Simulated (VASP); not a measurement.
# CaTiO3 (Pm-3m) in VASP: Born charges and dielectric tensor with LDA

Aim: the Born charges and dielectric tensor of CaTiO3 with LDA.

Everything below comes from runs of VASP 6.6.1. Logs are shortened: lines on timing, memory, paths and dates and some standing lists are left out, and cuts for length are marked.

## (1) Starting point

The structure is cubic, space group Pm-3m (No. 221). The conventional cell has a = 3.843 Å, b = 3.843 Å, c = 3.843 Å, α = 90.00°, β = 90.00°, γ = 90.00°. Ca (site symmetry m-3m) has 12 O at 2.72 Å as nearest neighbours. Ti (site symmetry m-3m) has 6 O at 1.92 Å as nearest neighbours. Around O (site symmetry 4/mmm) lie 2 Ti at 1.92 Å.

Measurements of this composition are mostly on another form, of space group No. 62.

## (2) Born charges and dielectric tensor, LDA

File INCAR:

```
ALGO = Normal
EDIFF = 1E-8
ENCUT = 600
IBRION = 8
ISIF = 2
ISMEAR = 0
LASPH = True
LCHARG = False
LEPSILON = True
LREAL = False
LWAVE = False
NELM = 60
NSW = 1
PREC = Accurate
SIGMA = 0.02
```

File KPOINTS:

```
k-points
0
Gamma
  8 8 8
```

File POSCAR:

```
CaTiO3
1.0
    3.8432000000      0.0000000000      0.0000000000
    0.0000000000      3.8432000000      0.0000000000
    0.0000000000      0.0000000000      3.8432000000
Ca Ti O
1 1 3
Direct
    0.5000000000      0.5000000000      0.5000000000
    0.0000000000      0.0000000000      0.0000000000
    0.0000000000      0.5000000000      0.0000000000
    0.0000000000      0.0000000000      0.5000000000
    0.5000000000      0.0000000000      0.0000000000
```

Potentials or basis: VASP PAW LDA potentials, release 64 (Ca_sv, Ti_sv, O).

Launch:

```bash
$ cat potpaw_LDA.64/Ca_sv/POTCAR potpaw_LDA.64/Ti_sv/POTCAR potpaw_LDA.64/O/POTCAR > POTCAR
$ mpirun -np 1 vasp_std > vasp.out
```

OUTCAR:

```text
EDIFF = 1E-8
   ENCUT = 600
   IBRION = 8
   ISIF = 2
   ISMEAR = 0
   LASPH = True
   LEPSILON = True
   LREAL = False
   NELM = 60
   NSW = 1
   PREC = Accurate

 ion  position               nearest neighbor table
   1  0.500  0.500  0.500-
   2  0.000  0.000  0.000-   3 1.92   4 1.92   5 1.92   4 1.92   3 1.92   5 1.92
   3  0.000  0.500  0.000-   2 1.92   2 1.92
   4  0.000  0.000  0.500-   2 1.92   2 1.92
   5  0.500  0.000  0.000-   2 1.92   2 1.92

  LATTYP: Found a simple cubic cell.
 ALAT       =     3.8432000000

  Lattice vectors:

 A1 = (   3.8432000000,   0.0000000000,   0.0000000000)
 A2 = (   0.0000000000,   3.8432000000,   0.0000000000)
 A3 = (   0.0000000000,   0.0000000000,   3.8432000000)

Analysis of symmetry for initial positions (statically):
=====================================================================
 Subroutine PRICEL returns:
 Original cell was already a primitive cell.

 Routine SETGRP: Setting up the symmetry group for a
 simple cubic supercell.

 Subroutine GETGRP returns: Found 48 space group operations
 (whereof 48 operations were pure point group operations)
 out of a pool of 48 trial point group operations.

The static configuration has the point symmetry O_h .

Analysis of symmetry for dynamics (positions and initial velocities):
=====================================================================
 Subroutine PRICEL returns:
 Original cell was already a primitive cell.

 Routine SETGRP: Setting up the symmetry group for a
 simple cubic supercell.

 Subroutine GETGRP returns: Found 48 space group operations
 (whereof 48 operations were pure point group operations)
 out of a pool of 48 trial point group operations.

The dynamic configuration has the point symmetry O_h .

 Subroutine INISYM returns: Found 48 space group operations
 (whereof 48 operations are pure point group operations),
 and found     1 'primitive' translations

----------------------------------------------------------------------------------------

                                     Primitive cell

  volume of cell :      56.7648

  direct lattice vectors                    reciprocal lattice vectors
     3.843200000  0.000000000  0.000000000     0.260199833  0.000000000  0.000000000
     0.000000000  3.843200000  0.000000000     0.000000000  0.260199833  0.000000000
     0.000000000  0.000000000  3.843200000     0.000000000  0.000000000  0.260199833

  length of vectors
     3.843200000  3.843200000  3.843200000     0.260199833  0.260199833  0.260199833

  position of ions in fractional coordinates (direct lattice)
     0.500000000  0.500000000  0.500000000
     0.000000000  0.000000000  0.000000000
     0.000000000  0.500000000  0.000000000
     0.000000000  0.000000000  0.500000000
     0.500000000  0.000000000  0.000000000

  ion indices of the primitive-cell ions
   primitive index   ion index
                 1           1
                 2           2
                 3           3
                 4           4
[... 860 lines left out ...]

 INTERNAL STRAIN TENSOR  FOR ION    3  DIRECTION 2   (eV/Angst):
 -----------------------------------------------------------------------------
    -0.00912  0.00000  0.00000
     0.00000  0.02381  0.00000
     0.00000  0.00000 -0.00912

 MACROSCOPIC STATIC DIELECTRIC TENSOR (including local field effects in DFT)
 ------------------------------------------------------
           6.374121    -0.000000    -0.000000
          -0.000000     6.374121    -0.000000
           0.000000     0.000000     6.374121
 ------------------------------------------------------

 PIEZOELECTRIC TENSOR (including local field effects)  for field in x, y, z        (e  Angst)
          XX          YY          ZZ          XY          YZ          ZX
  --------------------------------------------------------------------------------
  x     0.00000     0.00000     0.00000     0.00000     0.00000     0.00000
  y     0.00000     0.00000     0.00000     0.00000     0.00000     0.00000
  z     0.00000     0.00000     0.00000     0.00000     0.00000     0.00000

 PIEZOELECTRIC TENSOR (including local field effects)  for field in x, y, z        (C/m^2)
          XX          YY          ZZ          XY          YZ          ZX
  --------------------------------------------------------------------------------
  x     0.00000     0.00000     0.00000     0.00000     0.00000     0.00000
  y     0.00000     0.00000     0.00000     0.00000     0.00000     0.00000
  z     0.00000     0.00000     0.00000     0.00000     0.00000     0.00000

 BORN EFFECTIVE CHARGES (including local field effects) (in |e|, cummulative output)
 ---------------------------------------------------------------------------------
 ion    1
    1     2.57603    -0.00000     0.00000
    2    -0.00000     2.57603    -0.00000
    3     0.00000    -0.00000     2.57603
 ion    2
    1     7.32213     0.00000     0.00000
    2     0.00000     7.32213     0.00000
    3    -0.00000     0.00000     7.32213
 ion    3
    1    -2.04479    -0.00000    -0.00000
    2     0.00000    -5.80859     0.00000
    3     0.00000    -0.00000    -2.04479
 ion    4
    1    -2.04479     0.00000    -0.00000
    2     0.00000    -2.04479    -0.00000
    3     0.00000    -0.00000    -5.80859
 ion    5
    1    -5.80859     0.00000     0.00000
    2    -0.00000    -2.04479     0.00000
    3    -0.00000     0.00000    -2.04479

 INTERNAL STRAIN TENSOR FOR ION    5 for displacements in x,y,z  (eV/Angst):
          X           Y           Z          XY          YZ          ZX
  --------------------------------------------------------------------------------
  x     0.00000     0.00000     0.00000     0.00000     0.00000     0.00000
  y     0.00000     0.00000     0.00000     0.00000     0.00000     0.00000
  z     0.00000     0.00000     0.00000     0.00000     0.00000     0.00000

 SECOND DERIVATIVES (NOT SYMMETRIZED)
 ------------------------------------
               1X          1Y          1Z          2X          2Y          2Z          3X          3Y          3Z          4X          4Y          4Z          5X          5Y          5Z
  1X    -0.610149    0.000000   -0.000000    2.473312   -0.000000    0.000000   -1.469357   -0.000000    0.000000   -1.469357   -0.000000    0.000000    1.075552    0.000000    0.000000
  1Y     0.000000   -0.610149    0.000000   -0.000000    2.473312    0.000000    0.000000    1.075552   -0.000000    0.000000   -1.469357   -0.000000    0.000000   -1.469357   -0.000000
  1Z    -0.000000   -0.000000   -0.610149   -0.000000   -0.000000    2.473312   -0.000000    0.000000   -1.469357   -0.000000   -0.000000    1.075552    0.000000   -0.000000   -1.469357
  2X     2.469429    0.000000   -0.000000   -3.644660   -0.000000    0.000000   -0.796046    0.000000   -0.000000   -0.796046   -0.000000    0.000000    2.767324    0.000000   -0.000000
  2Y    -0.000000    2.469429    0.000000   -0.000000   -3.644660   -0.000000   -0.000000    2.767324    0.000000   -0.000000   -0.796046    0.000000    0.000000   -0.796046   -0.000000
  2Z    -0.000000   -0.000000    2.469429    0.000000    0.000000   -3.644660   -0.000000    0.000000   -0.796046   -0.000000   -0.000000    2.767324    0.000000   -0.000000   -0.796046
  3X    -1.483971    0.000000    0.000000   -0.822105    0.000000    0.000000   -2.374513    0.000000    0.000000   -1.191006    0.000000    0.000000    5.871594    0.000000    0.000000
  3Y     0.000000    1.063330   -0.000000   -0.000000    2.715140    0.000000   -0.000000  -15.521901    0.000000   -0.000000    5.871715    0.000000   -0.000000    5.871715   -0.000000
  3Z     0.000000    0.000000   -1.483971    0.000000    0.000000   -0.822105    0.000000    0.000000   -2.374513    0.000000    0.000000    5.871594    0.000000    0.000000   -1.191006
  4X    -1.483971    0.000000    0.000000   -0.822105    0.000000    0.000000   -1.191006    0.000000    0.000000   -2.374513    0.000000    0.000000    5.871594    0.000000    0.000000
  4Y     0.000000   -1.483971    0.000000    0.000000   -0.822105    0.000000    0.000000    5.871594    0.000000    0.000000   -2.374513    0.000000    0.000000   -1.191006    0.000000
  4Z    -0.000000    0.000000    1.063330    0.000000    0.000000    2.715140   -0.000000    0.000000    5.871715    0.000000    0.000000  -15.521901    0.000000    0.000000    5.871715
  5X     1.063330    0.000000   -0.000000    2.715140   -0.000000    0.000000    5.871715   -0.000000    0.000000    5.871715   -0.000000    0.000000  -15.521901    0.000000    0.000000
  5Y     0.000000   -1.483971    0.000000    0.000000   -0.822105    0.000000    0.000000    5.871594    0.000000    0.000000   -1.191006    0.000000    0.000000   -2.374513    0.000000
  5Z     0.000000    0.000000   -1.483971    0.000000    0.000000   -0.822105    0.000000    0.000000   -1.191006    0.000000    0.000000    5.871594    0.000000    0.000000   -2.374513

 Eigenvectors and eigenvalues of the dynamical matrix
 ----------------------------------------------------

   1 f  =   17.476579 THz   109.808584 2PiTHz  582.955925 cm-1    72.277290 meV
             X         Y         Z           dx          dy          dz
      1.921600  1.921600  1.921600    -0.049998    0.026594    0.000000
      0.000000  0.000000  0.000000    -0.077634    0.041294    0.000000
      0.000000  1.921600  0.000000    -0.284066   -0.415282    0.000000
      0.000000  0.000000  1.921600    -0.284066    0.151097    0.000000
      1.921600  0.000000  0.000000     0.780739    0.151097    0.000000
[... 105 lines left out ...]
  15 f/i=    4.474853 THz    28.116328 2PiTHz  149.265016 cm-1    18.506495 meV
             X         Y         Z           dx          dy          dz
      1.921600  1.921600  1.921600    -0.055567   -0.021909    0.588220
      0.000000  0.000000  0.000000    -0.019162   -0.007555    0.202848
      0.000000  1.921600  0.000000     0.047580    0.011497   -0.503669
      0.000000  0.000000  1.921600     0.047580    0.018760   -0.308673
      1.921600  0.000000  0.000000     0.029159    0.018760   -0.503669

--------------------------------------------------------------------------------------------------------

 MACROSCOPIC STATIC DIELECTRIC TENSOR IONIC CONTRIBUTION
 ------------------------------------------------------
          20.397918     0.000000     0.000000
           0.000000    20.397918     0.000000
           0.000000     0.000000    20.397918
 ------------------------------------------------------

 ELASTIC MODULI CONTR FROM IONIC RELAXATION (kBar)
 Direction    XX          YY          ZZ          XY          YZ          ZX
 --------------------------------------------------------------------------------
 XX           0.0000      0.0000      0.0000      0.0000      0.0000      0.0000
 YY           0.0000      0.0000      0.0000      0.0000      0.0000      0.0000
 ZZ           0.0000      0.0000      0.0000      0.0000      0.0000      0.0000
 XY           0.0000      0.0000      0.0000      0.0000      0.0000      0.0000
 YZ           0.0000      0.0000      0.0000      0.0000      0.0000      0.0000
 ZX           0.0000      0.0000      0.0000      0.0000      0.0000      0.0000
 --------------------------------------------------------------------------------

 PIEZOELECTRIC TENSOR IONIC CONTR  for field in x, y, z        (C/m^2)
          XX          YY          ZZ          XY          YZ          ZX
  --------------------------------------------------------------------------------
  x     0.00000     0.00000     0.00000     0.00000     0.00000     0.00000
  y     0.00000     0.00000     0.00000     0.00000     0.00000     0.00000
  z     0.00000     0.00000     0.00000     0.00000     0.00000     0.00000
```

Run time: 21 min. Hardware: 1 thread of Intel Xeon Platinum 8559C (Emerald Rapids), shared host; peak memory 0.67 GiB.

Results:

```
Band gap on the k mesh                                  : 1.80 eV, indirect (least direct gap 2.26 eV)
Electronic dielectric tensor (diagonal)                 : 6.37
Born charges (mean of the diagonal)                     : Ca +2.58; Ti +7.32; O -3.30 e
Highest phonon frequency at Γ, LO-TO splitting left out : 583 cm⁻¹
Most unstable mode                                      : 149i cm⁻¹
```

Phonon frequencies in cm⁻¹ (negative: imaginary):
| q point | frequencies |
| --- | --- |
| (0.000, 0.000, 0.000) | -149 -149 -149 2 2 2 142 142 142 178 178 178 583 583 583 |

Electronic dielectric tensor:
```
6.37 0.00 0.00
0.00 6.37 0.00
0.00 0.00 6.37
```

Born effective charge tensors (e):
atom 1, Ca
```
2.58 0.00 0.00
0.00 2.58 0.00
0.00 0.00 2.58
```
atom 2, Ti
```
7.32 0.00 0.00
0.00 7.32 0.00
0.00 0.00 7.32
```
atom 3, O
```
-2.04  0.00  0.00
 0.00 -5.81  0.00
 0.00  0.00 -2.04
```
atom 4, O
```
-2.04  0.00  0.00
 0.00 -2.04  0.00
 0.00  0.00 -5.81
```
atom 5, O
```
-5.81  0.00  0.00
 0.00 -2.04  0.00
 0.00  0.00 -2.04
```

Caveat: some modes are imaginary.
